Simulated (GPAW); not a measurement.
## Si: single point with PBE

The system is Si.

```
CELL_PARAMETERS angstrom
0.00000 2.72185 2.72185
2.72185 0.00000 2.72185
2.72185 2.72185 0.00000
ATOMIC_POSITIONS crystal
Si 0.50931 0.48936 0.50317
Si 0.74387 0.75191 0.74386
```

The cell isn't the ideal one: atoms moved at random, drawn with an rms of 0.05 Å.

```
Program             : GPAW 26.7.0
Task                : single point
Functional          : PBE
Potentials or basis : GPAW PAW data sets (gpaw-data 1.2.1)
Cutoff              : 600 eV
Basis               : pw
k mesh              : 8 × 8 × 8
Occupations         : fermi-dirac, width 0.05 eV
Spin                : no spin polarisation
```

```
Pressure               : 1.8 GPa
Largest force          : 0.912 eV/Å
Band gap on the k mesh : 0.22 eV, indirect (least direct gap 2.02 eV)
```

Forces in eV/Å, atoms in the order of the input:
```
Si   0.100 -0.903 -0.085
Si  -0.100  0.903  0.085
```

Stress tensor (GPa, compression positive):
```
 1.86  0.26  2.64
 0.26  1.57 -0.30
 2.64 -0.30  1.86
```

Levels at points of the mesh, in eV from the valence-band top:
```
           k point  band 1  band 2  band 3  band 4  band 5  band 6  band 7
(0.00, 0.00, 0.00)  -12.26   -0.66   -0.33    0.00    2.02    2.21    2.41
(0.00, 0.00, 0.50)  -10.00   -7.15   -1.76   -1.35    1.13    2.73    3.18
(0.00, 0.50, 0.00)   -9.87   -7.45   -1.66   -1.32    1.21    2.85    3.27
(0.00, 0.50, 0.50)   -8.17   -8.12   -3.18   -3.15    0.36    0.40    9.72
(0.50, 0.00, 0.00)  -10.04   -7.08   -1.73   -1.42    1.11    2.75    3.10
(0.50, 0.00, 0.50)   -8.35   -7.92   -3.29   -3.06    0.22    0.55    9.66
(0.50, 0.50, 0.00)   -8.16   -8.12   -3.18   -3.15    0.36    0.39    9.72
(0.50, 0.50, 0.50)   -9.87   -7.44   -1.66   -1.32    1.21    2.85    3.27
```

Wall time 75 s on 1 thread of AMD EPYC 7R43 64-Core Processor (Zen 3), with other jobs on the host, peak memory 0.25 GiB.

A k mesh can miss the band edges.
